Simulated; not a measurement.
# Al: a listed cell, distorted in several ways, part 2 of 2

A set of self-consistent runs on Al under further strains and shifts, swapped elements, distortions that keep the symmetry, to map its energy surface near the listed cell.

DFT PBE, scalar-relativistic, plane waves, PAW.

## (7) One element swapped, cell strained: Al → Sc, first probe

What differs from the listed cell: Sc takes all sites of Al, and lengths are scaled by 1.243 as a first guess of the size; strain xx, yy, zz, yz, xz, xy = -3.3, -3.3, -3.3, +0.0, +0.0, +0.0 %.

The input, input.yaml:

```yaml
crystal:
  lattice:
    - [0.0, 2.4326111912, 2.4326111912]
    - [2.4326111912, 0.0, 2.4326111912]
    - [2.4326111912, 2.4326111912, 0.0]
  atoms:
    - { symbol: Sc, position: [0.0, 0.0, 0.0] }
basis:
  ecutwfc: 420
kpoints:
  mp_grid: { grid: [6, 6, 6] }
hamiltonian:
  xc: pbe
scf:
  occupations: { method: gaussian, width: 0.1 }
output:
  forces: true
  stress: true
  eigenvalues: true
```

Standard output, shortened:

```text
Warning: RAYON_NUM_THREADS=1 ignored (pool sized by the plan → 1); use --threads N
[...]
Pseudopotentials: kind: paw
Pseudopotential: Sc, paw, valence charge 11, recommended cutoff 420 eV (normal), Sc.paw
Functional definition: PBE
[...]
Crystal: 1 atoms, lattice volume = 28.790 Å³
Basis set: ecut = 420 eV, 537 PW (Γ), exchange–correlation on 48×48×48 points (8 copies of the dense FFT grid, shifted against one another)
Bands: 10, of which v1, the nominal top of the filled ones, is band 6 counted from 1 (5 counted from 0)
Symmetry: 48 space group operations
Space group: Fm-3m (ITA 225), of the structure as read, at distance tolerance 3.1e-5 Å
k-points: 16 of 216
[...]
SCF iter   1: F=—  HF=-2135.684689 eV  |F-HF|=—  |Δ(HF+E_count)|=         —  Δρ=9.49e-4  dr2=2.11e-4  ethr=1.77e-3  ⟨swp⟩=4.3  Hψ=812  notcnv=0
[...]
SCF iter   6: F=-2135.684399 eV  HF=-2135.684399 eV  |F-HF|=1.01e-10  |Δ(HF+E_count)|=   1.88e-7  Δρ=1.11e-6  dr2=2.56e-10  ethr=9.09e-10  ⟨swp⟩=3.1  Hψ=574  notcnv=0
[...]
SCF converged after 6 iterations
Free energy (F): -2135.684399 eV
[...]
E sigma→0 (E₀):  -2135.680734 eV
Entropy (-TS):   -0.007330 eV (-7.330 meV/atom)
Fermi energy:    7.634177 eV
[...]
--- Forces (eV/Å), atoms counted from 1 ---
  atom   1  Sc    -0.00000000     0.00000000     0.00000000
[...]
--- Stress (GPa, compression-positive) ---
       -6.288158      -0.000000       0.000000
        0.000000      -6.288158       0.000000
       -0.000000      -0.000000      -6.288158
  P = ⅓ Tr σ = -6.2882 GPa (-62.882 kbar)
--- Band table (eV; the first three rows and the last of 16) ---
  k-point 0: bands = ["-42.2218", "-20.6968", "-20.6968", "-20.6968", "2.7876", "9.0007", "9.0007", "9.0007", "10.1081", "10.1081"]
[...]
```

Wall time 0.41 s (1 thread of an x86-64 CPU, shared host); peak memory 0.31 GiB.

## (8) Substitution of an element, cell strained: Al → Sc

input.yaml: that of step 7 with these lines changed.

```diff
@@ -10,3 +10,3 @@
 kpoints:
-  mp_grid: { grid: [6, 6, 6] }
+  mp_grid: { grid: [14, 14, 14] }
 hamiltonian:
@@ -19 +19,2 @@
   eigenvalues: true
+  populations: true
```

Standard output, shortened:

```text
Warning: RAYON_NUM_THREADS=1 ignored (pool sized by the plan → 1); use --threads N
[...]
[... 3 set-up lines as earlier in the session ...]
[...]
Crystal: 1 atoms, lattice volume = 28.790 Å³
Basis set: ecut = 420 eV, 537 PW (Γ), exchange–correlation on 48×48×48 points (8 copies of the dense FFT grid, shifted against one another)
Bands: 10, of which v1, the nominal top of the filled ones, is band 6 counted from 1 (5 counted from 0)
[... 2 set-up lines as earlier in the session ...]
k-points: 104 of 2744
[...]
SCF iter   1: F=—  HF=-2135.676794 eV  |F-HF|=—  |Δ(HF+E_count)|=         —  Δρ=1.26e-3  dr2=1.95e-4  ethr=1.77e-3  ⟨swp⟩=4.1  Hψ=5280  notcnv=0
[...]
SCF iter   6: F=-2135.676548 eV  HF=-2135.676548 eV  |F-HF|=9.20e-9  |Δ(HF+E_count)|=   1.16e-9  Δρ=9.53e-6  dr2=2.57e-8  ethr=9.09e-10  ⟨swp⟩=3.4  Hψ=2844  notcnv=0
[...]
SCF converged after 6 iterations
Free energy (F): -2135.676548 eV
[...]
E sigma→0 (E₀):  -2135.670554 eV
Entropy (-TS):   -0.011987 eV (-11.987 meV/atom)
Fermi energy:    7.636842 eV
[...]
--- Forces (eV/Å), atoms counted from 1 ---
  atom   1  Sc    -0.00000000     0.00000000     0.00000000
[...]
--- Stress (GPa, compression-positive) ---
       -6.199357       0.000000      -0.000000
        0.000000      -6.199357       0.000000
       -0.000000       0.000000      -6.199357
  P = ⅓ Tr σ = -6.1994 GPa (-61.994 kbar)
--- Band table (eV; the first three rows and the last of 104) ---
  k-point 0: bands = ["-42.2207", "-20.6957", "-20.6957", "-20.6957", "2.7875", "9.0010", "9.0010", "9.0010", "10.1101", "10.1101"]
[...]
--- Löwdin populations: 1 site ---
  site symbol       q [e]
     0     Sc     10.8120
  spilling = 0.017091 (of n_electrons = 11.000000)
```

Run time: 1.5 s. Hardware: 1 thread of an x86-64 CPU, shared host; peak memory 0.38 GiB.

Per atom:

```tsv
atom	Löwdin electrons
Sc1	10.81
```

The Löwdin counts miss 0.19 of the 11 electrons, which the atomic orbitals do not span, so they are no charges.

## (9) A distortion of lower symmetry

What differs from the listed cell: strain xx, yy, zz, yz, xz, xy = +4.3, +1.3, +1.3, +0.0, +0.0, +0.0 %.

The input, input.yaml:

```yaml
crystal:
  lattice:
    - [0.0, 2.0507167758, 2.0507167758]
    - [2.1114361758, 0.0, 2.0507167758]
    - [2.1114361758, 2.0507167758, 0.0]
  atoms:
    - { symbol: Al, position: [0.0, 0.0, 0.0] }
basis:
  ecutwfc: 420
kpoints:
  mp_grid: { grid: [16, 16, 16] }
hamiltonian:
  xc: pbe
scf:
  occupations: { method: gaussian, width: 0.1 }
output:
  forces: true
  stress: true
  eigenvalues: true
  populations: true
```

Standard output, shortened:

```text
Warning: RAYON_NUM_THREADS=1 ignored (pool sized by the plan → 1); use --threads N
[...]
[... 3 set-up lines as earlier in the session ...]
[...]
Crystal: 1 atoms, lattice volume = 17.759 Å³
Basis set: ecut = 420 eV, 331 PW (Γ), exchange–correlation on 40×40×40 points (8 copies of the dense FFT grid, shifted against one another)
Bands: 6, of which v1, the nominal top of the filled ones, is band 2 counted from 1 (1 counted from 0)
[... 1 set-up line as earlier in the session ...]
Space group: I4/mmm (ITA 139), of the structure as read, at distance tolerance 2.6e-5 Å
k-points: 349 of 4096
[...]
SCF iter   1: F=—  HF=-537.486276 eV  |F-HF|=—  |Δ(HF+E_count)|=         —  Δρ=4.07e-4  dr2=1.29e-5  ethr=1.77e-3  ⟨swp⟩=4.7  Hψ=17928  notcnv=0
[...]
SCF iter   6: F=-537.486334 eV  HF=-537.486334 eV  |F-HF|=4.55e-13  |Δ(HF+E_count)|=  3.98e-12  Δρ=4.55e-8  dr2=4.59e-13  ethr=1.00e-12  ⟨swp⟩=2.0  Hψ=6895  notcnv=0
[...]
SCF converged after 6 iterations
Free energy (F): -537.486334 eV
[...]
E sigma→0 (E₀):  -537.485547 eV
Entropy (-TS):   -0.001574 eV (-1.574 meV/atom)
Fermi energy:    7.212165 eV
[...]
--- Forces (eV/Å), atoms counted from 1 ---
  atom   1  Al     0.00000000     0.00000000     0.00000000
[...]
--- Stress (GPa, compression-positive) ---
       -5.958960      -0.000000       0.000000
       -0.000000      -4.189355      -0.000000
        0.000000      -0.000000      -4.189355
  P = ⅓ Tr σ = -4.7792 GPa (-47.792 kbar)
--- Band table (eV; the first three rows and the last of 349) ---
  k-point 0: bands = ["-3.4301", "19.1344", "19.4430", "19.4430", "20.3566", "20.3566"]
[...]
--- Löwdin populations: 1 site ---
  site symbol       q [e]
     0     Al      2.9583
  spilling = 0.013897 (of n_electrons = 3.000000)
```

Wall time 2.2 s (1 thread of an x86-64 CPU, shared host); peak memory 0.36 GiB.

By site:

```tsv
atom	Löwdin electrons
Al1	2.96
```

## (10) A change within a subgroup

What differs from the listed cell: strain xx, yy, zz, yz, xz, xy = +1.5, +1.5, +1.5, +4.0, -4.0, -4.0 %.

The input, input.yaml:

```yaml
crystal:
  lattice:
    - [-0.1619184, 2.135501298, 2.135501298]
    - [1.973582898, 0.0, 1.973582898]
    - [1.973582898, 1.973582898, 0.0]
  atoms:
    - { symbol: Al, position: [0.0, 0.0, 0.0] }
basis:
  ecutwfc: 420
kpoints:
  mp_grid: { grid: [16, 15, 15] }
hamiltonian:
  xc: pbe
scf:
  occupations: { method: gaussian, width: 0.1 }
output:
  forces: true
  stress: true
  eigenvalues: true
```

Standard output, shortened:

```text
Warning: crystal.symmetry: narrowed to the stabiliser of the k-point mesh — unitary ops 12 → 4; excluded 8 operations that carry a point of the 16×15×15 mesh (shift [0, 0, 0]) off the mesh (the run samples exactly the mesh kpoints.mp_grid names, as under crystal.symmetry.detect: false, [...]
Warning: RAYON_NUM_THREADS=1 ignored (pool sized by the plan → 1); use --threads N
[...]
[... 3 set-up lines as earlier in the session ...]
[...]
Crystal: 1 atoms, lattice volume = 17.266 Å³
Basis set: ecut = 420 eV, 333 PW (Γ), exchange–correlation on 48×40×40 points (8 copies of the dense FFT grid, shifted against one another)
Bands: 6, of which v1, the nominal top of the filled ones, is band 2 counted from 1 (1 counted from 0)
[... 1 set-up line as earlier in the session ...]
k-points: 968 of 3600
[...]
SCF iter   1: F=—  HF=-537.470365 eV  |F-HF|=—  |Δ(HF+E_count)|=         —  Δρ=6.09e-4  dr2=5.06e-5  ethr=1.77e-3  ⟨swp⟩=4.6  Hψ=50194  notcnv=0
[...]
SCF iter   6: F=-537.470394 eV  HF=-537.470394 eV  |F-HF|=1.14e-13  |Δ(HF+E_count)|=  5.68e-11  Δρ=5.62e-8  dr2=2.39e-13  ethr=1.81e-12  ⟨swp⟩=2.0  Hψ=19351  notcnv=0
[...]
SCF converged after 6 iterations
Free energy (F): -537.470394 eV
[...]
E sigma→0 (E₀):  -537.469421 eV
Entropy (-TS):   -0.001947 eV (-1.947 meV/atom)
Fermi energy:    7.454736 eV
[...]
--- Forces (eV/Å), atoms counted from 1 ---
  atom   1  Al     0.00000000     0.00000000     0.00000000
[...]
--- Stress (GPa, compression-positive) ---
       -2.687887       2.701061       2.701061
        2.701061      -1.581925      -2.327196
        2.701061      -2.327196      -1.581925
  P = ⅓ Tr σ = -1.9506 GPa (-19.506 kbar)
--- Band table (eV; the first three rows and the last of 968) ---
  k-point 0: bands = ["-3.3515", "17.3531", "17.7720", "20.8975", "20.8977", "22.3805"]
[...]
```

Wall time 3.9 s (1 thread of an x86-64 CPU, shared host); peak memory 0.46 GiB.

## (11) All points side by side

What follows sums up all 2 parts.

| step | case | energy (meV/atom) | pressure (GPa) | largest force (eV/Å) | gap on the mesh (eV) |
| --- | --- | --- | --- | --- | --- |
| 3 | substitution of an element, cell strained: Al → In | n/a | 5.1 | 0.00 | 0.00 |
| 4 | a distortion that keeps the symmetry | +0.0 | 0.1 | 0.00 | 0.00 |
| 5 | a distortion of lower symmetry | +9.4* | 0.6 | 0.00 | 0.00 |
| 6 | a distortion of lower symmetry | +24.9* | 6.5 | 0.00 | 0.00 |
| 8 | substitution of an element, cell strained: Al → Sc | n/a | -6.2 | 0.00 | 0.00 |
| 9 | a distortion of lower symmetry | +14.1* | -4.8 | 0.00 | 0.00 |
| 10 | a change within a subgroup | +30.2* | -2.0 | 0.00 | 0.00 |

Energies are counted from step 4, with the smearing taken to zero; a star marks another k mesh, which can shift energies by itself, so starred rows don't rank against the others. Other atoms or functionals have another zero of energy (n/a). A gap of 0.00 means none on the mesh at this level.

The distorted cells of the listed formula and level show no gap on the mesh.
